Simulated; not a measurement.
## From band curvature to drive current

Plane-wave DFT, PBE, scalar-relativistic PAW potentials, cutoff 420 eV, no spin-orbit coupling; no spin polarisation. Relaxed crystals whose conduction band edge is a single valley at Γ; masses by central differences along the Cartesian axes of the standard setting. A star marks a structure that wasn't matched here to a measured phase, so it may never have been made and needn't be stable; unstarred phases aren't always the most stable ones.

```tsv
crystal	gap (eV)	gap kind	m_x	m_y	m_z (mₑ)
InP (F-43m)	0.44	direct	0.039	0.039	0.039
InGa₃N₄ (P3m1)*	0.59	direct	0.0969	0.0969	0.0963
MgO (Fm-3m)	4.46	direct	0.337	0.337	0.337
ZnS (F-43m)	2.02	direct	0.168	0.168	0.168
```

Task: Take a film 7 nm thick, normal along z, current along x, at 300 K. Work out the injection velocity, the density-of-states capacitance and the confinement shift.

Result: For a non-degenerate gas v_T = √(2k_BT/πm_x) = 5.38×10⁶ cm/s ÷ √(m_x/mₑ); one valley with both spins has C_Q = e²√(m_x m_y)/πħ² = 66.9 μF/cm² × √(m_x m_y)/mₑ; hard walls lift the first subband by ħ²π²/(2m_z t²) = 376 meV nm² ÷ (t² m_z/mₑ).
| crystal | v_T (10⁷ cm/s) | C_Q (μF/cm²) | shift (meV) |
| --- | --- | --- | --- |
| InP (F-43m) | 2.72 | 2.6 | 197 |
| InGa₃N₄ (P3m1)* | 1.73 | 6.5 | 80 |
| MgO (Fm-3m) | 0.93 | 22.5 | 23 |
| ZnS (F-43m) | 1.31 | 11.2 | 46 |

Task: With a gate oxide of 1 nm equivalent thickness (3.45 μF/cm²), which gives the most current per gate overdrive in the ballistic limit?

Result: The gate capacitance is the series value C_G = 1/(1/C_ox + 1/C_Q), and the current goes as C_G v_T: InP (F-43m) 1.00, InGa₃N₄ (P3m1)* 0.96, ZnS (F-43m) 0.86, MgO (Fm-3m) 0.69 (relative). For an isotropic mass C_G v_T peaks where C_Q = C_ox, at about 0.05 mₑ. This measure doesn't part those within 10 % of the top value: InP (F-43m), InGa₃N₄ (P3m1)*. C_Q is the degenerate value and v_T the non-degenerate one; at high drain bias only forward-going states fill, which halves C_Q, while degeneracy raises the velocity, so values within about 10 % of each other aren't ranked. Scattering and the charge centroid are left out, and so are side valleys, which confinement lifts less and can make the lowest. Members with gaps over 3 eV here are hard to dope and contact. Where the shift is under 25 meV (MgO (Fm-3m)) higher subbands (the second lies three shifts above the first) fill in part at 300 K, so C_Q is larger than given. Where the shift is over a third of the gap (InP (F-43m)) the band isn't parabolic that far up, so the true shift is smaller and the mass larger. Semilocal functionals give gaps too small and so, as a rule, masses too light.

Cost: about 6.8 core-minutes for the runs cited, on Arm Neoverse V1, AMD EPYC 9R45 (Zen 5) (shared hosts).